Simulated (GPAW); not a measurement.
Runs of GPAW 26.7.0 on Fe. The structure is cubic, space group Im-3m (No. 229). The conventional cell has a = 2.886 Å, b = 2.886 Å, c = 2.886 Å, α = 90.00°, β = 90.00°, γ = 90.00°. Fe (site symmetry m-3m) has 8 Fe at 2.50 Å as nearest neighbours. 

| task | level | cell | optimizer | fmax | max steps | convergence | gap on the mesh (eV) | pressure (GPa) | moment (μB) | relaxed volume (Å³/atom) |
| --- | --- | --- | --- | --- | --- | --- | --- | --- | --- | --- |
| relaxation of cell and atoms | PBEsol+D4 | relaxed | BFGS | 0.02 eV/Å | 60 | density=1e-05 forces=0.0001 | none | -0.2 | 2.05 | 10.81 |
| single point | PBEsol | as given | - | - | - | - | none | (b) | 2.26 | - |
| single point | PBEsol | cell strained at random at fixed volume | - | - | - | - | none | -15.8 | 2.26 | - |
| relaxation of cell and atoms | PBEsol+D3(BJ)+ATM | relaxed | BFGS | 0.02 eV/Å | 60 | density=1e-05 forces=0.0001 | none | -0.2 | 2.05 | (a) |
| relaxation of cell and atoms | PBEsol | relaxed | BFGS | 0.02 eV/Å | 60 | density=1e-05 forces=0.0001 | none | -0.2 | 2.07 | 10.95 |

Alike in all rows: potentials or basis PAW data sets generated in the run's folder for this functional, pw; spin collinear, ferromagnetic start; k mesh 13 × 13 × 13; cutoff (eV) 600; smearing fermi-dirac 0.05 eV.

Estimate the missing entries.

(a) 10.76; (b) -16.0.

Caveats: each step starts from the last one's moments, so a moment once lost doesn't come back (some runs); the real-space grid changes only in steps as the cell moves (some runs); pairwise dispersion overbinds metals, which lowers pressure and volume (some runs); so large a pressure means that the cell lies far from this level's equilibrium, or that cutoff or potentials fall short (some runs).

A gap of «none» marks a metal or a gap under the smearing width.

Time and hardware: 5 timed runs behind this took 21 s to 3.6 min of wall time each (median 83 s), on one thread of Arm Neoverse V1 or Arm Neoverse V2. Among them: PBEsol cell relaxation, 78 s; PBEsol+D4 cell relaxation, 89 s; PBEsol single point (2 runs), 21 s to 3.6 min each. The times give a sense of scale, and aren't a controlled comparison. The hosts were shared, so the times are rough.
